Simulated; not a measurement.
## Calculated Bi-209 NMR of the central transition for Bi3ClO4

Cell: a computed structure from the Materials Project (it need not be an observed phase), atoms as given.

```cif
data_Bi3ClO4
_symmetry_space_group_name_H-M 'C2/c'
_symmetry_Int_Tables_number 15
_cell_length_a 19.6056
_cell_length_b 5.7981
_cell_length_c 5.7923
_cell_angle_alpha 90.000
_cell_angle_beta 106.766
_cell_angle_gamma 90.000
loop_
_atom_site_label
_atom_site_type_symbol
_atom_site_symmetry_multiplicity
_atom_site_Wyckoff_symbol
_atom_site_fract_x
_atom_site_fract_y
_atom_site_fract_z
Bi1 Bi 8 f 0.6447 0.2967 0.4386
Bi5 Bi 4 e 0.5000 0.2048 0.7500
Cl Cl 4 d 0.2500 0.2500 0.5000
O9 O 8 f 0.4337 0.0663 0.0071
O13 O 8 f 0.9101 0.9588 0.3975
```

One atom of each set is listed; the run and its k-mesh use a cell of 16 atoms with edges of 10.22, 10.22, 5.79 Å.

Method: Kohn–Sham DFT, r2SCAN, plane waves and PAW, scalar-relativistic, 500 eV cutoff, Γ-centred 4×4×4 k-points, Fermi–Dirac smearing 0.02 eV.

Bi-209 has I = 9/2 and Q = -516.0 mb (Pyykkö 2018); at 16.4 T its Larmor frequency is ν₀ = 114.2 MHz (from the bare nuclear moment; shielding lowers the observed one by a per cent or two). Only the quadrupole interaction is simulated: positions count from each site's isotropic chemical shift, and shift anisotropy, dipolar and J coupling are left out.

Problem. What does the Bi-209 spectrum (static powder) show for each site?

Solution. 

```json
{"site": "Bi1", "first shell": "3 O at 2.13–2.16 Å; also 2 Cl at 3.30–3.32 Å, 1 O at 3.34 Å", "C_Q (MHz)": "557", "η": "0.69", "P_Q (MHz)": "600", "δ_QIS (ppm)": "-38326", "breadth (kHz)": "31983"}
{"site": "Bi5", "first shell": "4 O at 2.25–2.38 Å; also 4 O at 2.71–2.92 Å", "C_Q (MHz)": "259", "η": "0.35", "P_Q (MHz)": "264", "δ_QIS (ppm)": "-7424", "breadth (kHz)": "5562"}
```

δ_QIS = −(ν_Q²/30ν₀²)[I(I+1) − 3/4](1 + η²/3) × 10⁶ ppm with ν_Q = 3|C_Q|/[2I(2I−1)]; it falls as 1/B₀² in ppm, and the breadth as 1/B₀ in kHz.

At Bi1 V_zz stands upright on the plane through its three neighbours (within 12°).

With ν_Q/ν₀ up to 0.20, terms beyond second order are no longer negligible.

The largest force is 0.8 eV/Å, so the atoms aren't at the calculated equilibrium and relaxing them would move these values. Spin–orbit coupling is left out, which by the program's warning shifts gradients at and beside heavy atoms such as Bi by some per cent, and by up to a factor of two. Newer work puts Q(²⁰⁹Bi) near −420 mb, which would lower these couplings by about a fifth.

Run time: the run behind this (16 atoms in its input) took 74 s (wall time) on one thread of Intel Xeon 6975P-C (Granite Rapids). Launch command: `dft run input.yaml --threads 1 --pin off --max-ram 2560MiB --backend cpu --events-out ev --progress --plain --runs-dir out`. The host was shared, and the program was a development build.
